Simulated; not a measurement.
# TaC: restoring forces

Aim: deform TaC (atom 2 (C) moved by (0.021, 0.021, 0.000) Å) and compute stress, forces and field gradients with LAPW, PAW and all-electron datasets made for the crystal.

Program: an electronic-structure code. Level of theory: DFT r²SCAN, scalar-relativistic. These are calculated values, not measurements.

## 1. Starting point

Symmetry: Fm-3m, No. 225, cubic system. Conventional cell: a = 4.468 Å, b = 4.468 Å, c = 4.468 Å, α = 90.00°, β = 90.00°, γ = 90.00°. Ta (site symmetry m-3m) has 6 C at 2.23 Å as nearest neighbours. Around C (site symmetry m-3m) lie 6 Ta at 2.23 Å.

As a file:

```
Ta C
1.0
     0.00000    2.23390    2.23390
     2.23390    0.00000    2.23390
     2.23390    2.23390    0.00000
Ta C
1 1
Direct
  0.00000 0.00000 0.00000
  0.50000 0.50000 0.50000
```

Atoms are numbered in the order of the input: Ta1, C2.

## 2. The deformed structure

Space group Fm-3m before, Imm2 after.

## 3. LAPW, all electrons

File input.yaml:

```yaml
crystal:
  lattice:
    - [0.0, 2.233897694, 2.233897694]
    - [2.233897694, 0.0, 2.233897694]
    - [2.233897694, 2.233897694, 0.0]
  atoms:
    - { symbol: Ta, position: [0.0, 0.0, 0.0] }
    - { symbol: C, position: [0.5, 0.5, 0.5094959586] }
kpoints:
  mp_grid: { grid: [13, 13, 13] }
scf:
  occupations: { method: fermi_dirac, width: 0.05 }
hamiltonian:
  xc: r2scan
  pseudopotentials: { kind: all_electron, lapw: { basis_error: 0.001 } }
output:
  forces: true
  stress: true
  eigenvalues: true
```

Run with:

```console
> dft run input.yaml --threads 1 --pin off --max-ram 2048MiB --backend cpu --events-out ev --progress --plain --runs-dir out
```

What it wrote (excerpt; [...] marks lines left out):

```text
LAPW: plane waves up to 9.356 Å⁻¹, error target 1.0e-3 eV per atom; small_component_spin mean_spin; C in spheres of 0.907 Å, 6 of its electrons in bands, Dirac shells []; Ta in spheres of 1.305 Å, 43 of its electrons in bands, Dirac shells []
[...]
Pseudopotentials: kind: all_electron
Pseudopotential: Ta, LAPW, valence charge 43, Koelling and Harmon's equation, gaussian nucleus
Pseudopotential: C, LAPW, valence charge 6, Koelling and Harmon's equation, gaussian nucleus
Functional definition: r2SCAN
[...]
Crystal: 2 atoms, lattice volume = 22.296 Å³
Basis set: ecut = 333.4730103948023 eV, 331 PW (Γ), exchange–correlation at level 3
Bands: 30, of which v1, the nominal top of the filled ones, is band 25 counted from 1 (24 counted from 0)
Symmetry: 4 space group operations
Space group: Imm2 (ITA 44), of the structure as read, at distance tolerance 2.8e-5 Å
k-points: 343 of 2197 (time reversal used)
[...]
SCF iter   1: F=—  HF=-425656.132697 eV  |F-HF|=—  |Δ(HF+E_count)|=         —  Δρ=1.30e-1  dr2=4.94e0  dr2_τ=3.21e0  ethr=1.01e-2  ⟨swp⟩=2.0  Hψ=62287  notcnv=0
[...]
the basis was enlarged: its passes take 5.1 MiB over the memory plan, 1 of 1 planned eigensolver slots
[...]
SCF iter  10: F=-425654.594920 eV  HF=-425654.594920 eV  |F-HF|=2.76e-8  |Δ(HF+E_count)|=   8.44e-8  Δρ=1.14e-5  dr2=2.56e-8  dr2_τ=7.29e-8  ethr=2.48e-10  ⟨swp⟩=3.0  Hψ=31313  notcnv=0
[...]
SCF converged after 10 iterations
Free energy (F): -425654.594920 eV
[...]
E sigma→0 (E₀):  -425654.593220 eV
Entropy (-TS):   -0.003401 eV (-1.701 meV/atom)
Fermi energy:    24.975514 eV
[...]
--- Forces (eV/Å), atoms counted from 1 ---
  atom   1  Ta     0.25333044     0.25333044     0.00000000
  atom   2  C     -0.25332037    -0.25332037     0.00000000
[...]
--- Stress (GPa, compression-positive) ---
       -1.166481       0.002446       0.000000
        0.002446      -1.166481       0.000000
        0.000000       0.000000      -1.400175
  P = ⅓ Tr σ = -1.2444 GPa (-12.444 kbar)
--- Band table (eV; the first three rows and the last of 343) ---
[...]
```

It took 1.7 min on 1 thread, shared host.

This run gives: pressure -1.24 GPa; no gap; largest force 0.358 eV/Å.

## 4. Frozen-core PAW

Changes to input.yaml since step 3:

```diff
@@ -14,3 +14,3 @@
   xc: r2scan
-  pseudopotentials: { kind: all_electron, lapw: { basis_error: 0.001 } }
+  pseudopotentials: { kind: paw }
 output:
@@ -19 +19,2 @@
   eigenvalues: true
+  efg: { contact_densities: true }
```

Run with:

```console
> dft run input.yaml --threads 1 --pin off --max-ram 2048MiB --backend cpu --events-out ev --progress --plain --runs-dir out
```

What it wrote (excerpt; [...] marks lines left out):

```text
Ta: output.efg is read without spin–orbit coupling, which moves field gradients at and beside such atoms by some per cent and up to a factor of two; PAW files take it under magnetization.noncollinear and magnetization.spin_orbit
[...]
Pseudopotentials: kind: paw
Pseudopotential: Ta, paw, valence charge 13, recommended cutoff 500 eV (meta_gga)
Pseudopotential: C, paw, valence charge 4, recommended cutoff 500 eV (meta_gga)
[... 1 set-up line as earlier in the session ...]
[...]
Crystal: 2 atoms, lattice volume = 22.296 Å³
Basis set: ecut = 500 eV, 537 PW (Γ), exchange–correlation on 96×96×96 points (64 copies of the dense FFT grid, shifted against one another)
Bands: 13, of which v1, the nominal top of the filled ones, is band 9 counted from 1 (8 counted from 0)
[... 2 set-up lines as earlier in the session ...]
[...]
--- Forces (eV/Å), atoms counted from 1 ---
  atom   1  Ta     0.25495860     0.25495860     0.00000000
  atom   2  C     -0.25496010    -0.25496010     0.00000000
[...]
--- Stress (GPa, compression-positive) ---
       -1.125023       0.001940       0.000000
        0.001940      -1.125023       0.000000
        0.000000       0.000000      -1.360597
  P = ⅓ Tr σ = -1.2035 GPa (-12.035 kbar)
--- PAW observables at the nuclei: V_zz in 10²¹ V/m², potentials from the cell's mean, atoms counted from 1 ---
  atom   1  Ta V_zz =    -0.081382   η = 0.4959   by run symmetry: allowed
            electrostatic potential = -14500.109498 V   contact ρ = 8150667.220450 e/Å³
  atom   2  C  V_zz =    -0.007885   η = 0.2052   by run symmetry: allowed
            electrostatic potential = -430.455762 V   contact ρ = 866.187390 e/Å³
--- Band table (eV; the first three rows and the last of 343) ---
  k-point 0: bands = ["-50.8972", "-16.4975", "-16.4971", "-16.4966", "4.2511", "18.5003", "18.5019", "18.5638", "19.2238", "19.3290", "19.3463", "20.5491", "20.5877"]
[...]
```

Wall time 16 s (1 thread, shared host).

Read from it: pressure -1.20 GPa; no gap; largest force 0.361 eV/Å; Vzz Ta1 -0.08 (η = 0.50), C2 -0.01 (η = 0.21) (10²¹ V/m²).

## 5. All-electron PAW on datasets made for the crystal

Changes to input.yaml since step 4:

```diff
@@ -14,3 +14,3 @@
   xc: r2scan
-  pseudopotentials: { kind: paw }
+  pseudopotentials: { kind: all_electron, datasets: crystal }
 output:
```

Run with:

```console
> dft run input.yaml --threads 1 --pin off --max-ram 2048MiB --backend cpu --events-out ev --progress --plain --runs-dir out
```

What it wrote (excerpt; [...] marks lines left out):

```text
[...]
band count auto-derived: 22 (N_el = 31.0; filled up to band 16; 20 by the electrons, moments and atoms)
Ta: output.efg is read without spin–orbit coupling, which moves field gradients at and beside such atoms by some per cent and up to a factor of two; PAW files take it under magnetization.noncollinear and magnetization.spin_orbit
[...]
[... 1 set-up line as earlier in the session ...]
Pseudopotential: Ta, paw, valence charge 27, recommended cutoff 460 eV (normal), Koelling and Harmon's equation, gaussian nucleus
Pseudopotential: C, paw, valence charge 4, recommended cutoff 460 eV (normal), Koelling and Harmon's equation, gaussian nucleus
[... 1 set-up line as earlier in the session ...]
[...]
Crystal: 2 atoms, lattice volume = 22.296 Å³
Basis set: ecut = 460 eV, 531 PW (Γ), exchange–correlation on 90×90×90 points (27 copies of the dense FFT grid, shifted against one another)
[...]
  atom   1  Ta     0.25320356     0.25320356     0.00000000
  atom   2  C     -0.25321561    -0.25321561     0.00000000
[...]
--- Stress (GPa, compression-positive) ---
       -1.165593       0.002476       0.000000
        0.002476      -1.165593       0.000000
        0.000000       0.000000      -1.399188
  P = ⅓ Tr σ = -1.2435 GPa (-12.435 kbar)
--- PAW observables at the nuclei: V_zz in 10²¹ V/m², potentials from the cell's mean, atoms counted from 1 ---
  atom   1  Ta V_zz =    -0.075240   η = 0.5267   by run symmetry: allowed
            electrostatic potential = -14500.044997 V   contact ρ = 8134294.197653 e/Å³
  atom   2  C  V_zz =    -0.008121   η = 0.2482   by run symmetry: allowed
            electrostatic potential = -430.817935 V   contact ρ = 866.239480 e/Å³
--- Band table (eV; the first three rows and the last of 343) ---
  k-point 0: bands = ["-45.8470", "-11.4397", "-11.4393", "-11.4387", "3.8270", "3.8271", "3.8271", "3.8275", "3.8754", "3.8756", "3.8757", "9.2988", "23.5558", "23.5573", "23.6186", "24.2856", "24.3900", "24.4074", "25.6045", "25.6432"]
[...]
```

Run time: 2.1 min. Hardware: 1 thread, shared host.

Read from it: pressure -1.24 GPa; no gap; largest force 0.358 eV/Å; Vzz Ta1 -0.08 (η = 0.53), C2 -0.01 (η = 0.25) (10²¹ V/m²).

## 6. Side by side

Stress (GPa, compression positive):

```
          method     xx     yy     zz    yz    xz    xy
            LAPW  -1.17  -1.17  -1.40  0.00  0.00  0.00
             PAW  -1.13  -1.13  -1.36  0.00  0.00  0.00
crystal datasets  -1.17  -1.17  -1.40  0.00  0.00  0.00
```

Forces (eV/Å):

```
atom  LAPW x  LAPW y  LAPW z   PAW x   PAW y  PAW z  crystal datasets x  crystal datasets y  crystal datasets z
 Ta1   0.253   0.253   0.000   0.255   0.255  0.000               0.253               0.253               0.000
  C2  -0.253  -0.253   0.000  -0.255  -0.255  0.000              -0.253              -0.253               0.000
```

| method | pressure (GPa) | largest force (eV/Å) | Vzz Ta1 (10²¹ V/m²) | Vzz C2 (10²¹ V/m²) | SCF cycles, all passes | time |
| --- | --- | --- | --- | --- | --- | --- |
| LAPW | -1.24 | 0.358 | – | – | 10 | 1.7 min |
| PAW | -1.20 | 0.361 | -0.08 | -0.01 | 8 | 16 s |
| crystal datasets | -1.24 | 0.358 | -0.08 | -0.01 | 10 | 2.1 min |

## 7. Summary of results

```
                                 quantity                                              value
                                 pressure  LAPW -1.24, PAW -1.20, crystal datasets -1.24 GPa
largest shear or deviatoric stress (LAPW)                                           0.16 GPa
               force on C2 along the move                                        -0.358 eV/Å
```

**Reading.** C2 feels a force against its move, a stiffness of 11.94 eV/Å² with all periodic images moving together. No run of the undeformed cell stands beside it, so the pressure holds what the given cell had before the change. PAW: stress within 0.04 GPa of LAPW, forces within 2 meV/Å. Crystal datasets: stress within 0.01 GPa of LAPW, forces within 1 meV/Å. Spin-orbit coupling is left out, though the cell holds Ta; in elements this heavy it can shift bands and gaps by tenths of an eV.
